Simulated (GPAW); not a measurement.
Here is a GPAW 26.7.0 calculation.

The input run.py:

```python
from ase.dft.bandgap import bandgap
from ase.io import read, write
from ase.units import GPa
from gpaw import GPAW, PW

atoms = read('TiS2.cif')

calc = GPAW(mode=PW(600),
            xc='MGGA_X_SCAN+MGGA_C_SCAN',
            kpts={'size': (6, 6, 4), 'gamma': True},
            occupations={'name': 'fermi-dirac', 'width': 0.05},
            nbands=24,
            convergence={'density': 1e-05, 'energy': 1e-05},
            maxiter=150,
            txt='gpaw.txt')
atoms.calc = calc
energy = atoms.get_potential_energy()
forces = atoms.get_forces()
stress = atoms.get_stress()
calc.write('gs.gpw')
write('result.traj', atoms)
print(f'Energy: {energy:.6f} eV')
print('Forces (eV/A):')
print(forces.round(4))
print('Stress (GPa):', (stress / GPa).round(3))
print('Fermi level:', round(calc.get_fermi_level(), 4), 'eV')
print(f'Gap: {bandgap(calc)[0]:.4f} eV, direct: {bandgap(calc, direct=True)[0]:.4f} eV')

path = atoms.cell.bandpath('GMKGALHA,LM,KH', npoints=100, eps=1e-4)
bs_calc = calc.fixed_density(kpts=path, symmetry='off', nbands=37,
                             convergence={'bands': 'CBM+6.0', 'eigenstates': 1e-6}, txt='bands.txt')
bs = bs_calc.band_structure()
bs.write('bs.json')
print(f'Gap on the path: {bandgap(bs_calc)[0]:.4f} eV')
```

Contents of TiS2.cif:

```cif
data_TiS2
_cell_length_a 3.41200000
_cell_length_b 3.41200000
_cell_length_c 5.69500000
_cell_angle_alpha 90.00000000
_cell_angle_beta 90.00000000
_cell_angle_gamma 120.00000000
_space_group_name_H-M_alt 'P1'
_space_group_name_Hall 'P 1'
_space_group_IT_number 1
loop_
_space_group_symop_operation_xyz
'x,y,z'
loop_
_atom_site_label
_atom_site_type_symbol
_atom_site_symmetry_multiplicity
_atom_site_Wyckoff_symbol
_atom_site_fract_x
_atom_site_fract_y
_atom_site_fract_z
_atom_site_occupancy
Ti1 Ti 1 a 0.0000000000 0.0000000000 0.0000000000 1
S1 S 1 a 0.6666666667 0.3333333333 0.7500000000 1
S2 S 1 a 0.3333333333 0.6666666667 0.2500000000 1
```

Potentials or basis: GPAW PAW data sets (gpaw-data 1.2.1), pw.

Launch:

```bash
$ OMP_NUM_THREADS=1 python run.py
```

(1) Estimate the band gap on the k mesh.

(2) Predict the largest force.

(3) Estimate the pressure.

## Answers

(1) 0.11 eV, indirect (least direct gap 0.62 eV).

(2) 0.322 eV/Å.

(3) -0.5 GPa.

Caveat: the PAW data sets were made with another functional, which shifts forces and pressure a little.

The SCAN band structure behind this (3 atoms in its input) took 2.6 min of wall time on one thread of Intel Xeon at 2.6 GHz (Ice Lake). The host was shared, so the time is rough.
